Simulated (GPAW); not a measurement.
The system is Ti3Si.

```
CELL_PARAMETERS angstrom
0.00000 3.14436 3.14436
3.14436 0.00000 3.14436
3.14436 3.14436 0.00000
ATOMIC_POSITIONS crystal
Ti 0.00000 0.00000 0.00000
Ti 0.25000 0.25000 0.25000
Ti 0.75000 0.75000 0.75000
Si 0.50000 0.50000 0.50000
```

The cell comes from a database or a generator and needn't be the stable form of this composition.

* Program: GPAW 26.7.0
* Task: relaxation of cell and atoms
* Functional: PBEsol
* Dispersion: D4
* Potentials or basis: PAW data sets generated in the run's folder for this functional
* Cutoff: 600 eV
* Basis: pw
* k mesh: 7 × 7 × 7
* Occupations: fermi-dirac, width 0.05 eV
* Spin: no spin polarisation

At the start: pressure -6.7 GPa; volume 15.54 Å³/atom.

Question: How do energy, volume and symmetry change on relaxing?

Answer: Over 4 steps the energy falls by 13.4 meV/atom and the volume is 14.79 Å³/atom (-4.9 %); space group Fm-3m (No. 225, to 0.05 Å).

Step by step:
| step | energy change (eV) | largest force (eV/Å) | pressure (GPa) | volume (Å³) |
| --- | --- | --- | --- | --- |
| 1 | 0.0000 | 0.0000 | -6.73 | 62.18 |
| 2 | -0.0154 | 0.0000 | -5.87 | 61.74 |
| 3 | -0.0524 | 0.0000 | 0.33 | 59.01 |
| 4 | -0.0534 | 0.0000 | -0.01 | 59.14 |

Final structure:
```
CELL_PARAMETERS angstrom
0.00000 3.09236 3.09236
3.09236 0.00000 3.09236
3.09236 3.09236 0.00000
ATOMIC_POSITIONS crystal
Ti 0.00000 0.00000 0.00000
Ti 0.25000 0.25000 0.25000
Ti 0.75000 0.75000 0.75000
Si 0.50000 0.50000 0.50000
```

Caveat: the real-space grid changes only in steps as the cell moves; pairwise dispersion overbinds metals, which lowers pressure and volume.

Run time: the PBEsol+D4 cell relaxation behind this (4 atoms in its input) needed 4.2 min (wall time) on one thread of Arm Neoverse V2. The host was shared, so the time is rough.
